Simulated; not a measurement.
**CO on several surfaces: where does it stick?**

Plane-wave DFT, PBE+D3(BJ), scalar-relativistic PAW potentials, cutoff 420 eV, no spin-orbit coupling; no spin polarisation. One CO on the relaxed slab of each surface, relaxed from 2 starts; the lowest end is kept. E_ads counts from the clean slab and the free molecule, negative is bound, no zero-point or thermal terms.

| surface | area per molecule (Å²) | slab thickness (Å) |
| --- | --- | --- |
| W (Im-3m)(110), top plane W | 28 | 4.5 |
| Cu (Fm-3m)(100), top plane Cu | 25 | 5.3 |
| ZrN (Fm-3m)(111), top plane Zr | 36 | 6.6 |
| Ru (P6_3/mmc)(001), top plane Ru | 25 | 6.4 |

Question: Order the surfaces by binding, and say what becomes of the molecule.

Answer:
```csv
surface,E_ads (eV),ends as,lowest atom over the slab (Å)
"ZrN (Fm-3m)(111), top plane Zr",-3.41,one piece,1.23
"Ru (P6_3/mmc)(001), top plane Ru",-2.15,one piece,1.89
"W (Im-3m)(110), top plane W",-1.90,one piece,1.69
"Cu (Fm-3m)(100), top plane Cu",-1.12,one piece,1.84
```

Question: What does that mean for selective growth or etching at 600 K?

Answer: Where it stays in one piece the residence time is τ = 10⁻¹³ s × exp(−E_ads/k_BT): ZrN (Fm-3m)(111), top plane Zr 10^16 s, Ru (P6_3/mmc)(001), top plane Ru 10^5 s, W (Im-3m)(110), top plane W 10^3 s, Cu (Fm-3m)(100), top plane Cu 10^-4 s. Times of over a second mean that it doesn't desorb within a process step: it stays, reacts or is displaced. The spread of 2.29 eV between the strongest and the weakest surface is 44 k_BT, which favours ZrN (Fm-3m)(111), top plane Zr. Selectivity in a process also hangs on barriers, coverage, defects and the groups that really cover the surface; few starts were tried, so lower ends can exist.

Spin-orbit coupling, left out, matters for the members with heavy elements. Slabs are thin, meshes coarse (errors of a tenth or two of an eV), and their faces ideal or simply closed, not reconstructed as in a reactor.

Cost: about 190 core-minutes for the runs cited, on AMD EPYC 7R43 (Zen 3), Intel Xeon Processor @ 2.50GHz (Skylake/Cascade Lake), Arm Neoverse V1 and other processors (shared hosts).